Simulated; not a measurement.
GaN: energy above lowest point and pressure against volume scale

All results are calculated. Free energy against uniform scaling of the volume at fixed shape and fractions; periodic cell, basis, potentials, k mesh and filling as listed.

The cell before it is scaled or strained (space group Fm-3m, No. 225):
```
GaN
1.0
      0.0000     2.1423     2.1423
      2.1423     0.0000     2.1423
      2.1423     2.1423     0.0000
Ga N
1 1
Direct
  0.00000 0.00000 0.00000
  0.50000 0.50000 0.50000
```

Settings of every row: functional r2SCAN; dispersion none; potentials PAW; wave cutoff 600 eV; density cutoff 2400 eV; k mesh 8x8x8; k shift 0x0x0; occupations fixed; smearing width 0 eV; spin none.

Limits: the cell comes from a prototype or a list of computed structures and needn't be the stable phase.

| row | volume scale | V (Å³/atom) | energy above lowest point (meV/atom) | pressure (GPa) |
| --- | --- | --- | --- | --- |
| 1 | 0.9406 | 9.248 | 0 | 3.36 |
| 2 | 0.9703 | 9.54 | ? | ? |
| 3 | 1 | 9.832 | 14.4 | -10.48 |
| 4 | 1.0297 | 10.124 | 38.5 | -15.79 |
| 5 | 1.0594 | 10.416 | 71.5 | -20.25 |

Question: what energy above lowest point and pressure should row 2 give?

Worked fit of energy above lowest point. Take u = (V_r/V)^(2/3) − 1 with V_r = 9.978 Å³ an atom, which is twice the finite (Eulerian) strain; such expansions in the strain, on which the Birch-Murnaghan equation of state is built, carry the rest volume and the bulk modulus. The shown rows have u = 0.05195, 0.00988, -0.00964, -0.02823. Least squares give energy above lowest point = 25.22 − 1233.6 × u + 14400 × u² meV/atom; a straight line predicts inner rows, each left out in turn, worse (root mean square 14 against 0.1 meV/atom). All shown rows lie on it to the printed digit. Its lowest point lies at u = 0.0428, or V = 9.37 Å³ an atom, and the curvature there gives the bulk modulus at fixed shape and fractions, B = (4/9)(1 + u)² E″(u)/V = 238 GPa. The withheld row has u = 0.03038, so the fit gives 25.22 − 1233.6 × (0.03038) + 14400 × (0.03038)² = 1.0 meV/atom.

The calculation gave 0.9 meV/atom. The fit lies 0.1 meV/atom (11 % of the value, 0.14 % of the column's range) above it, one unit of the last digit.

Worked fit of pressure. Take u = (V_r/V)^(2/3) − 1 with V_r = 9.978 Å³ an atom, which is twice the finite (Eulerian) strain; such expansions in the strain, on which the Birch-Murnaghan equation of state is built, carry the rest volume and the bulk modulus. The shown rows have u = 0.05195, 0.00988, -0.00964, -0.02823. Least squares give pressure = −13.256 + 273.01 × u + 900.9 × u² GPa; a straight line predicts inner rows, each left out in turn, worse (root mean square 0.88 against 0.028 GPa). The rows lie off it by 0.00, -0.01, 0.01, 0.00. The pressure vanishes at u = 0.0426, or V = 9.373 Å³ an atom, and there the bulk modulus at fixed shape and fractions is B = −V dP/dV = (2/3)(1 + u) dP/du = 243 GPa. The withheld row has u = 0.03038, so the fit gives −13.256 + 273.01 × (0.03038) + 900.9 × (0.03038)² = -4.13 GPa.

The calculation gave -4.16 GPa. The fit lies 0.03 GPa (0.13 % of the column's range) above it; its largest miss of a shown row is 0.01 GPa.

Timing: 5 timed runs behind this (inputs of 2 atoms) took 1.2 to 1.6 s of wall time each (median 1.4 s), on one thread of Arm Neoverse V2. The hosts were shared, and the program was a development build.
